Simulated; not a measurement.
# CdNi3N: magnetic states

This session on CdNi3N sets out to find which magnetic order is lowest.

Computed with an electronic-structure code (DFT PBE, scalar-relativistic, plane waves, PAW for the base; runs at other levels say so in their headings and inputs, unless a step's input says otherwise).

1 further run of the same task is left out (set aside as unsound or not needed).

## (1) The starting structure

The structure is cubic, space group Pm-3m (No. 221). Conventional cell: a = 3.848 Å, b = 3.848 Å, c = 3.848 Å, α = 90.00°, β = 90.00°, γ = 90.00°. Cd (site symmetry m-3m) is surrounded by 12 Ni at 2.72 Å. Around Ni (site symmetry 4/mmm) lie 2 N at 1.92 Å. N (site symmetry m-3m) has 6 Ni at 1.92 Å as nearest neighbours.

Coordinates:

```xyz
5
Lattice="3.8483 0.0000 0.0000 0.0000 3.8483 0.0000 0.0000 0.0000 3.8483" Properties=species:S:1:pos:R:3 pbc="T T T"
Cd    0.0000    0.0000    0.0000
Ni    0.0000    1.9242    1.9242
Ni    1.9242    0.0000    1.9242
Ni    1.9242    1.9242    0.0000
N     1.9242    1.9242    1.9242
```

Source of the structure: the Crystallography Open Database. It is taken as it stands there.

## (2) The base run, which the others are set against

input.yaml reads:

```yaml
crystal:
  lattice:
    - [3.8483, 0.0, 0.0]
    - [0.0, 3.8483, 0.0]
    - [0.0, 0.0, 3.8483]
  atoms:
    - { symbol: Cd, position: [0.0, 0.0, 0.0] }
    - { symbol: Ni, position: [0.0, 0.5, 0.5] }
    - { symbol: Ni, position: [0.5, 0.0, 0.5] }
    - { symbol: Ni, position: [0.5, 0.5, 0.0] }
    - { symbol: "N", position: [0.5, 0.5, 0.5] }
basis:
  ecutwfc: 420
kpoints:
  mp_grid: { grid: [10, 10, 10] }
hamiltonian:
  xc: pbe
scf:
  occupations: { method: gaussian, width: 0.1 }
output:
  forces: true
  stress: true
  eigenvalues: true
  populations: true
```

Its results, from an earlier run: -5231.5821 eV/atom at zero smearing, pressure 1.19 GPa, largest force 0.000 eV/Å, no gap on the mesh, in 7 SCF cycles and 12 s.

## (3) Magnetic start: large parallel starting moments

input.yaml reads:

```yaml
crystal:
  lattice:
    - [3.8483, 0.0, 0.0]
    - [0.0, 3.8483, 0.0]
    - [0.0, 0.0, 3.8483]
  atoms:
    - { symbol: Cd, position: [0.0, 0.0, 0.0] }
    - { symbol: Ni, position: [0.0, 0.5, 0.5], spin: 3.5 }
    - { symbol: Ni, position: [0.5, 0.0, 0.5], spin: 3.5 }
    - { symbol: Ni, position: [0.5, 0.5, 0.0], spin: 3.5 }
    - { symbol: "N", position: [0.5, 0.5, 0.5] }
basis:
  ecutwfc: 420
kpoints:
  mp_grid: { grid: [10, 10, 10] }
hamiltonian:
  xc: pbe
scf:
  occupations: { method: gaussian, width: 0.1 }
  lower_state_search: "off"
output:
  forces: true
  stress: true
  eigenvalues: true
  populations: true
magnetization:
  spin_polarized: true
```

Run with:

```sh
$ dft run input.yaml --threads 1 --pin off --max-ram 2560MiB --backend cpu --events-out ev --progress --plain --runs-dir out
```

The log of the run, cut to the lines that bear on the results:

```text
Warning: RAYON_NUM_THREADS=1 ignored (pool sized by the plan → 1); use --threads N
[...]
Pseudopotentials: kind: paw
Pseudopotential: Cd, paw, valence charge 20, recommended cutoff 420 eV (normal), Cd.paw
Pseudopotential: Ni, paw, valence charge 18, recommended cutoff 420 eV (normal), Ni.paw
Pseudopotential: N, paw, valence charge 5, recommended cutoff 420 eV (normal), N.paw
Functional definition: PBE
[...]
Crystal: 5 atoms, lattice volume = 56.991 Å³
Basis set: ecut = 420 eV, 1141 PW (Γ), exchange–correlation on 54×54×54 points (8 copies of the dense FFT grid, shifted against one another)
Bands: 54, of which v1, the nominal top of the filled ones, is band 40 counted from 1 (39 counted from 0)
Symmetry: 48 space group operations
Space group: Pm-3m (ITA 221), of the structure as read, at distance tolerance 3.8e-5 Å
Magnetic group: BNS 221.92 (UNI 1594), of the structure as read, at distance tolerance 3.8e-5 Å
k-points: 56 of 1000
[...]
Starting moments: Σ|m| = 10.5 μB on 3 of 5 sites
[...]
SCF iter   1: F=—  HF=-26152.880446 eV  |F-HF|=—  |Δ(HF+E_count)|=         —  Δρ=2.96e-1 (↑2.20e-1 ↓2.96e-1)  dr2=3.14e0  dr2_m=3.42e1  M=2.325 μB ∫|m|=2.984 μB  β_m=0.30  ethr=3.10e-3  ⟨swp⟩=6.2  Hψ=20780  notcnv=0  defer=59
[...]
spin=Collinear: Kerker preconditioning applied to the charge; magnetization (m = ρ↑ − ρ↓) channel mixes plain (no charge-response kernel on spin).
[...]
spin-set hold released at iteration 7 (site moments contracting): the magnetisation degrees of freedom join the quasi-Newton model from the next iteration; the mixer history was flushed
[...]
WARN: the starting moments were not kept: the SCF closed with an absolute magnetisation of 3.9e-6 μB, where they sum to 10.5 μB in size (3 sites). That is at most 0.1 of that sum. Measured as dr2_m measures the in/out step, that magnetisation stands 7.4e-12 eV from none, at or under the [...]
SCF converged after 19 iterations
Magnetization: 0.0000 μB (39.5000 up, 39.5000 down)
Absolute magnetization: 0.0000 μB (∫|ρ↑−ρ↓|, with the PAW one-centre terms)
Spin contamination: 0.0000 ħ² per cell (⟨S²⟩ above its minimum at these occupations)
Per-site moments (μB) at R_I (Å): [(-3.3596457934179147e-8, 1.122478098241579), (7.552767346006082e-7, 0.7937118750000001), (7.552767344028054e-7, 0.7937118750000001), (7.552767346706276e-7, 0.7937118750000001), (1.0585269626301835e-6, 0.7937118750000001)]
Free energy (F): -26157.917322 eV
[...]
E sigma→0 (E₀):  -26157.910284 eV
Entropy (-TS):   -0.014076 eV (-2.815 meV/atom)
Fermi energy:    17.393665 eV
[...]
--- Forces (eV/Å), atoms counted from 1 ---
  atom   1  Cd    -0.00000000     0.00000000     0.00000000
  atom   2  Ni     0.00000000    -0.00000000     0.00000000
  atom   3  Ni    -0.00000000    -0.00000000     0.00000000
  atom   4  Ni     0.00000000     0.00000000     0.00000000
  atom   5  N      0.00000000    -0.00000000    -0.00000000
[...]
--- Stress (GPa, compression-positive) ---
        1.189228       0.000000       0.000000
        0.000000       1.189228       0.000000
        0.000000       0.000000       1.189228
  P = ⅓ Tr σ = 1.1892 GPa (11.892 kbar)
--- Band table (eV; the first three rows and the last of 112) ---
[...]
--- Löwdin populations: 5 sites ---
  site symbol       q [e]    m [muB]
     0     Cd     19.0661    -0.0000
     1     Ni     17.6817     0.0000
     2     Ni     17.6817     0.0000
     3     Ni     17.6817     0.0000
     4      N      5.9014     0.0000
  spilling = 0.012498 (of n_electrons = 79.000000)
```

Wall time 50 s (1 thread of Arm Neoverse V1, shared host); peak memory 0.5 GiB.

Result: -5231.5821 eV/atom at zero smearing, pressure 1.19 GPa and no gap on the mesh. The moments have vanished. The log warns that the starting moments were lost.

## (4) Magnetic start: ferrimagnetic in the cell, signs ++-

Edit input.yaml of step 3 so:

```diff
@@ -7,5 +7,5 @@
     - { symbol: Cd, position: [0.0, 0.0, 0.0] }
-    - { symbol: Ni, position: [0.0, 0.5, 0.5], spin: 3.5 }
-    - { symbol: Ni, position: [0.5, 0.0, 0.5], spin: 3.5 }
-    - { symbol: Ni, position: [0.5, 0.5, 0.0], spin: 3.5 }
+    - { symbol: Ni, position: [0.0, 0.5, 0.5], spin: 2.0 }
+    - { symbol: Ni, position: [0.5, 0.0, 0.5], spin: 2.0 }
+    - { symbol: Ni, position: [0.5, 0.5, 0.0], spin: -2.0 }
     - { symbol: "N", position: [0.5, 0.5, 0.5] }
```

Run with:

```sh
$ dft run input.yaml --threads 1 --pin off --max-ram 2560MiB --backend cpu --events-out ev --progress --plain --runs-dir out
```

The log of the run, cut to the lines that bear on the results:

```text
Warning: RAYON_NUM_THREADS=1 ignored (pool sized by the plan → 1); use --threads N
[...]
[... 5 set-up lines as earlier in the session ...]
[...]
Crystal: 5 atoms, lattice volume = 56.991 Å³
Basis set: ecut = 420 eV, 1141 PW (Γ), exchange–correlation on 54×54×54 points (8 copies of the dense FFT grid, shifted against one another)
Bands: 51, of which v1, the nominal top of the filled ones, is band 40 counted from 1 (39 counted from 0)
Symmetry: 16 space group operations
Space group: P4/mmm (ITA 123), of the structure as read, at distance tolerance 3.8e-5 Å
Magnetic group: BNS 123.339 (UNI 999), of the structure as read, at distance tolerance 3.8e-5 Å
k-points: 126 of 1000
[...]
Starting moments: Σ|m| = 6 μB on 3 of 5 sites
[...]
WARN: the starting moments were not kept: the SCF closed with an absolute magnetisation of 7.2e-6 μB, where they sum to 6 μB in size (3 sites). That is at most 0.1 of that sum. Measured as dr2_m measures the in/out step, that magnetisation stands 3.0e-11 eV from none, at or under the [...]
Free energy (F): -26157.917322 eV
[...]
E sigma→0 (E₀):  -26157.910284 eV
Entropy (-TS):   -0.014076 eV (-2.815 meV/atom)
Fermi energy:    17.393675 eV
[...]
--- Forces (eV/Å), atoms counted from 1 ---
  atom   1  Cd    -0.00000000     0.00000000     0.00000000
  atom   2  Ni     0.00000000     0.00000000     0.00000000
  atom   3  Ni    -0.00000000     0.00000000     0.00000000
  atom   4  Ni     0.00000000     0.00000000     0.00000000
  atom   5  N      0.00000000     0.00000000     0.00000000
[...]
--- Stress (GPa, compression-positive) ---
        1.189126       0.000000       0.000000
        0.000000       1.189126       0.000000
        0.000000       0.000000       1.189420
  P = ⅓ Tr σ = 1.1892 GPa (11.892 kbar)
--- Band table (eV; the first three rows and the last of 252) ---
[...]
--- Löwdin populations: 5 sites ---
  site symbol       q [e]    m [muB]
     0     Cd     19.0661    -0.0000
     1     Ni     17.6817     0.0000
     2     Ni     17.6817     0.0000
     3     Ni     17.6817     0.0000
     4      N      5.9013     0.0000
  spilling = 0.012498 (of n_electrons = 79.000000)
```

Run time: 97 s. Hardware: 1 thread of Arm Neoverse V1, shared host; peak memory 0.71 GiB.

This run gives -5231.5821 eV/atom at zero smearing, pressure 1.19 GPa and no gap on the mesh. The moments have vanished. The log warns that the starting moments were lost.

## (5) The magnetic starts in order of energy

All runs keep the base geometry. Signs run over the atoms with starting moments. Energies are extrapolated to zero smearing. The moments by site are integrated in spheres around the atoms, sized by the neighbour distance.

```tsv
start	ends	energy above the lowest (meV/atom)	site moments (μB)	gap on the mesh (eV)	pressure (GPa)	CPU time
no spin	non-magnetic (imposed)	0.00	none	metal	1.2	12 s
large parallel starting moments	non-magnetic	0.00	none over 0.05	metal	1.2	50 s
ferrimagnetic in the cell, signs ++-	non-magnetic	0.00	none over 0.05	metal	1.2	97 s
```

## (6) Start: no spin polarisation, with r2SCAN

input.yaml reads:

```yaml
crystal:
  lattice:
    - [3.8483, 0.0, 0.0]
    - [0.0, 3.8483, 0.0]
    - [0.0, 0.0, 3.8483]
  atoms:
    - { symbol: Cd, position: [0.0, 0.0, 0.0] }
    - { symbol: Ni, position: [0.0, 0.5, 0.5] }
    - { symbol: Ni, position: [0.5, 0.0, 0.5] }
    - { symbol: Ni, position: [0.5, 0.5, 0.0] }
    - { symbol: "N", position: [0.5, 0.5, 0.5] }
basis:
  ecutwfc: 500
kpoints:
  mp_grid: { grid: [10, 10, 10] }
hamiltonian:
  xc: r2scan
scf:
  occupations: { method: gaussian, width: 0.1 }
  lower_state_search: "off"
output:
  forces: true
  stress: true
  eigenvalues: true
```

Run with:

```sh
$ dft run input.yaml --threads 1 --pin off --max-ram 2560MiB --backend cpu --events-out ev --progress --plain --runs-dir out
```

The log of the run, cut to the lines that bear on the results:

```text
Warning: RAYON_NUM_THREADS=1 ignored (pool sized by the plan → 1); use --threads N
[...]
[... 1 set-up line as earlier in the session ...]
Pseudopotential: Cd, paw, valence charge 20, recommended cutoff 500 eV (meta_gga), Cd.paw
Pseudopotential: Ni, paw, valence charge 18, recommended cutoff 500 eV (meta_gga), Ni.paw
Pseudopotential: N, paw, valence charge 5, recommended cutoff 500 eV (meta_gga), N.paw
Functional definition: r2SCAN
[...]
Crystal: 5 atoms, lattice volume = 56.991 Å³
Basis set: ecut = 500 eV, 1419 PW (Γ), exchange–correlation on 120×120×120 points (64 copies of the dense FFT grid, shifted against one another)
Bands: 48, of which v1, the nominal top of the filled ones, is band 40 counted from 1 (39 counted from 0)
[... 2 set-up lines as earlier in the session ...]
k-points: 56 of 1000
[...]
SCF iter   9: F=-26189.348521 eV  HF=-26189.348521 eV  |F-HF|=6.86e-9  |Δ(HF+E_count)|=   2.53e-7  Δρ=8.42e-6  dr2=2.63e-8  dr2_τ=7.19e-10  ethr=1.27e-10  ⟨swp⟩=10.1  Hψ=13413  notcnv=0
[...]
SCF converged after 9 iterations
Free energy (F): -26189.348521 eV
[...]
E sigma→0 (E₀):  -26189.342424 eV
Entropy (-TS):   -0.012194 eV (-2.439 meV/atom)
Fermi energy:    17.203046 eV
[...]
--- Forces (eV/Å), atoms counted from 1 ---
  atom   1  Cd     0.00000000    -0.00000000    -0.00000000
  atom   2  Ni     0.00000000     0.00000000     0.00000000
  atom   3  Ni     0.00000000    -0.00000000    -0.00000000
  atom   4  Ni     0.00000000     0.00000000     0.00000000
  atom   5  N      0.00000000     0.00000000     0.00000000
[...]
--- Stress (GPa, compression-positive) ---
       -4.751817       0.000000       0.000000
        0.000000      -4.751817       0.000000
        0.000000       0.000000      -4.751817
  P = ⅓ Tr σ = -4.7518 GPa (-47.518 kbar)
--- Band table (eV; the first three rows and the last of 56) ---
[...]
```

It took 27 s on 1 thread of Arm Neoverse V1, shared host; peak memory 0.55 GiB.

Result: -5237.8685 eV/atom at zero smearing, pressure -4.75 GPa and no gap on the mesh.

## (7) Magnetic start with r2SCAN: large parallel starting moments

input.yaml reads:

```yaml
crystal:
  lattice:
    - [3.8483, 0.0, 0.0]
    - [0.0, 3.8483, 0.0]
    - [0.0, 0.0, 3.8483]
  atoms:
    - { symbol: Cd, position: [0.0, 0.0, 0.0] }
    - { symbol: Ni, position: [0.0, 0.5, 0.5], spin: 3.5 }
    - { symbol: Ni, position: [0.5, 0.0, 0.5], spin: 3.5 }
    - { symbol: Ni, position: [0.5, 0.5, 0.0], spin: 3.5 }
    - { symbol: "N", position: [0.5, 0.5, 0.5] }
basis:
  ecutwfc: 500
kpoints:
  mp_grid: { grid: [10, 10, 10] }
hamiltonian:
  xc: r2scan
scf:
  occupations: { method: gaussian, width: 0.1 }
  lower_state_search: "off"
output:
  forces: true
  stress: true
  eigenvalues: true
  populations: true
magnetization:
  spin_polarized: true
```

Run with:

```sh
$ dft run input.yaml --threads 1 --pin off --max-ram 2560MiB --backend cpu --events-out ev --progress --plain --runs-dir out
```

The log of the run, cut to the lines that bear on the results:

```text
Warning: RAYON_NUM_THREADS=1 ignored (pool sized by the plan → 1); use --threads N
[...]
[... 5 set-up lines as earlier in the session ...]
[...]
Crystal: 5 atoms, lattice volume = 56.991 Å³
Basis set: ecut = 500 eV, 1419 PW (Γ), exchange–correlation on 120×120×120 points (64 copies of the dense FFT grid, shifted against one another)
Bands: 54, of which v1, the nominal top of the filled ones, is band 40 counted from 1 (39 counted from 0)
[... 2 set-up lines as earlier in the session ...]
Magnetic group: BNS 221.92 (UNI 1594), of the structure as read, at distance tolerance 3.8e-5 Å
k-points: 56 of 1000
[...]
Starting moments: Σ|m| = 10.5 μB on 3 of 5 sites
[...]
WARN: the starting moments were not kept: the SCF closed with an absolute magnetisation of 3.3e-5 μB, where they sum to 10.5 μB in size (3 sites). That is at most 0.1 of that sum. Measured as dr2_m measures the in/out step, that magnetisation stands 7.1e-10 eV from none, at or under the [...]
Free energy (F): -26189.348521 eV
[...]
E sigma→0 (E₀):  -26189.342423 eV
Entropy (-TS):   -0.012195 eV (-2.439 meV/atom)
Fermi energy:    17.202997 eV
[...]
--- Forces (eV/Å), atoms counted from 1 ---
  atom   1  Cd    -0.00000000    -0.00000000    -0.00000000
  atom   2  Ni     0.00000000     0.00000000     0.00000000
  atom   3  Ni    -0.00000000    -0.00000000     0.00000000
  atom   4  Ni     0.00000000    -0.00000000     0.00000000
  atom   5  N      0.00000000    -0.00000000    -0.00000000
[...]
--- Stress (GPa, compression-positive) ---
       -4.751453       0.000000       0.000000
        0.000000      -4.751453       0.000000
        0.000000       0.000000      -4.751453
  P = ⅓ Tr σ = -4.7515 GPa (-47.515 kbar)
--- Band table (eV; the first three rows and the last of 112) ---
[...]
--- Löwdin populations: 5 sites ---
  site symbol       q [e]    m [muB]
     0     Cd     19.0580     0.0000
     1     Ni     17.6854    -0.0000
     2     Ni     17.6854    -0.0000
     3     Ni     17.6854    -0.0000
     4      N      5.9347    -0.0000
  spilling = 0.012041 (of n_electrons = 79.000000)
```

Wall time 2.9 min (1 thread of Arm Neoverse V1, shared host); peak memory 0.67 GiB.

Result: -5237.8685 eV/atom at zero smearing, pressure -4.75 GPa and no gap on the mesh. The moments have vanished. The log warns that the starting moments were lost; that the state wasn't tested for a lower one.

## (8) Which state is lowest with r2SCAN

All runs keep the base geometry. Energies are extrapolated to zero smearing. The moments by site are integrated in spheres around the atoms, sized by the neighbour distance.

```tsv
start	ends	energy above the lowest (meV/atom)	site moments (μB)	gap on the mesh (eV)	pressure (GPa)	CPU time
no spin	non-magnetic (imposed)	0.00	none	metal	-4.8	27 s
large parallel starting moments	non-magnetic	0.00	none over 0.05	metal	-4.8	2.9 min
```

## (9) Outcome

| quantity | value |
| --- | --- |
| magnetic state | non-magnetic from all starts in the table |
| magnetic state with r2SCAN | non-magnetic from all starts in the table |

All starts in the table end without moments: as far as tried, the cell is non-magnetic at this level. All starts in the table with r2SCAN end without moments: as far as tried, the cell is non-magnetic at this level. A spin-polarised run here lost its starting moments, which speaks against magnetism, though one start doesn't rule it out.
